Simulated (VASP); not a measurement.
Input of a VASP 6.6.1 run:

POSCAR

```
GaP
1.0
    3.8417188846      0.0000000000      0.0000000000
   -1.9208594423      3.3270261483      0.0000000000
    0.0000000000      0.0000000000      6.3329327300
Ga P
2 2
Direct
    0.3333333333      0.6666666667      0.0000544900
    0.6666666667      0.3333333333      0.5000544900
    0.3333333333      0.6666666667      0.3739455100
    0.6666666667      0.3333333333      0.8739455100
```

INCAR.step1

```
SYSTEM = GaP
PREC = Accurate ; ENCUT = 520
EDIFF = 1E-5 ; ISMEAR = 0
SIGMA = 0.02 ; LREAL = .False.
LASPH = .True. ; NELM = 80
ALGO = Normal ; ISIF = 2
LWAVE = .True. ; LCHARG = .False.
LNONCOLLINEAR = .True. ; MAGMOM = 0 0 0 0 0 0 0 0 0 0 0 0
LORBIT = 11 ; LSORBIT = .True.
GGA_COMPAT = .False. ; NBANDS = 50
GGA = PE
```

INCAR.step2

```
SYSTEM = GaP
PREC = Accurate ; ENCUT = 520
EDIFF = 1E-7 ; ISMEAR = 0
SIGMA = 0.02 ; LREAL = .False.
LASPH = .True. ; NELM = 80
ALGO = Normal ; ISIF = 2
LWAVE = .False. ; LCHARG = .False.
LNONCOLLINEAR = .True. ; MAGMOM = 0 0 0 0 0 0 0 0 0 0 0 0
LORBIT = 11 ; LSORBIT = .True.
GGA_COMPAT = .False. ; GGA = PE
LHFCALC = .True. ; HFSCREEN = 0.2
PRECFOCK = Fast ; NBANDS = 50
ISTART = 1
```

Contents of KPOINTS:

```
Automatic mesh
0
Gamma
  4 4 2
  0 0 0
```

Potentials or basis: VASP PAW PBE potentials, release 64 (Ga_d, P).

Launch:

```bash
$ cat potpaw_PBE.64/Ga_d/POTCAR potpaw_PBE.64/P/POTCAR > POTCAR
$ cp INCAR.step1 INCAR
$ mpirun -np 1 vasp_ncl > vasp.out
$ cp INCAR.step2 INCAR
$ mpirun -np 1 vasp_ncl > vasp.out
```

(1) Predict the largest force.

(2) Estimate the net moment.

(3) What does it give for the pressure?

Answers

(1) 0.004 eV/Å.

(2) 0.00 μB per cell.

(3) 0.7 GPa.

Caveat: the k mesh is coarse (spacing up to 0.50 Å⁻¹), so the values aren't converged, least of all with exact exchange; the PAW data sets were made with another functional, which shifts forces and pressure a little.

The HSE06 single point with spin-orbit coupling behind this (4 atoms in its input) took 19 min (wall time) on one MPI rank of Intel Xeon 6975P-C (Granite Rapids). The host was shared with other jobs, which can slow a run.
